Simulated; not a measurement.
**Deforming LuTe**

```
CELL_PARAMETERS angstrom
0.00000 2.98050 2.98050
2.98050 0.00000 2.98050
2.98050 2.98050 0.00000
ATOMIC_POSITIONS crystal
Lu 0.00000 0.00000 0.00000
Te 0.50000 0.50000 0.50000
```

Atoms are numbered in the order listed.

The conventional cell has a = 5.961 Å, b = 5.961 Å, c = 5.961 Å, α = 90.00°, β = 90.00°, γ = 90.00°. Lu (atom 1) has 6 Te at 2.98 Å as nearest neighbours. Around Te (atom 2) lie 6 Lu at 2.98 Å.

The cell is COD entry 1538178, as deposited and not checked against the literature; nothing was relaxed.

Spin–orbit coupling is left out, though it moves levels of the heavy atoms by tenths of an eV or more.

Theory: DFT, PBE, all-electron LAPW, scalar-relativistic.

The runs use a Γ-centred 12×12×12 k mesh, Fermi–Dirac smearing of 0.03 eV, basis error target 1 meV/atom, no spin polarisation.

The unchanged cell is at 3.02 GPa.

In a metal, stresses and small energies carry noise from the k mesh.

x, y and z are the Cartesian axes of the cell as listed; fractional coordinates follow a strain, and an engineering shear is twice the off-diagonal strain component.

(1) With this change (z strained by +3 % at fixed volume), what becomes of the energy and stress?

With xy engineering shear strain of -1.5 %: energy change under 1 meV/atom; stress change (xx, yy, zz, yz, xz, xy) 0.01, 0.01, 0.01, 0.00, 0.00, 0.12 GPa, compression positive.

With atom 2 (Te) moved by (0.0566, 0.0566, 0.0000) Å: energy change +10 meV/atom; stress change (xx, yy, zz, yz, xz, xy) 0.35, 0.35, -0.07, 0.00, 0.00, -0.09 GPa, compression positive; change of the force on Te2 (-0.368, -0.368, 0.000) eV/Å.

(2) What force constant does this one finite step give for Te2 along its displacement (all its periodic images move with it)?

Results:

(1) Energy change +20 meV/atom; stress change (xx, yy, zz, yz, xz, xy) 3.04, 3.04, -4.80, 0.00, 0.00, 0.00 GPa, compression positive.

(2) k = −ΔF·u/|u|² = 6.51 eV/Å², so the force pulls the atom back.

Cost: 4 timed runs behind this (inputs of 2 atoms) took 24 to 76 s of wall time each, on one thread of Intel Xeon 6975P-C (Granite Rapids), where recorded. Launch command: `dft run input.yaml --threads 1 --pin off --max-ram 2048MiB --backend cpu --events-out ev --progress --plain --runs-dir out`. Some hosts were shared, so the times are rough. The program was a development build.
